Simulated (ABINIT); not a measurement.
Crystal: BaO.

```
Ba O
1.0
     0.00000    2.75000    2.75000
     2.75000    0.00000    2.75000
     2.75000    2.75000    0.00000
Ba O
1 1
Direct
  0.00000 0.00000 0.00000
  0.50000 0.50000 0.50000
```

Base run:

| Quantity | Value |
| --- | --- |
| Program | ABINIT 10.8.3 (patched build) |
| Functional | PBEsol |
| Potentials or basis | JTH PAW PBE v2.0 |
| Cutoff | 626 eV |
| k mesh | 8 × 8 × 8 |
| Occupations | fermi-dirac, width 0.05 eV |
| Spin | no spin polarisation |

Its results: band gap on the k mesh 1.81 eV, direct; pressure 1.0 GPa.

**Question.** The run is repeated on the same cell with these changes: functional from PBEsol to LDA; potentials or basis from JTH PAW PBE v2.0 to JTH PAW LDA v2.0. What comes out?

**Answer.** Band gap on the k mesh 1.78 eV, direct; pressure -1.5 GPa.

Caveats: this set's barium file shifts pressures by 1.5 GPa and gaps by 0.1 eV against other sets; spin-orbit coupling is left out, which moves the levels of the heavy elements; the PAW data sets were made with another functional, which shifts forces and pressure a little (some runs).

Wall-clock times with 2 atoms in the input: LDA band structure, 56 s; PBEsol band structure, 64 s. They ran on one thread of Arm Neoverse V1. Launch command: `abinit run.abi > log 2>&1`. Each time covers all that its run computed. The hosts were shared with other jobs.
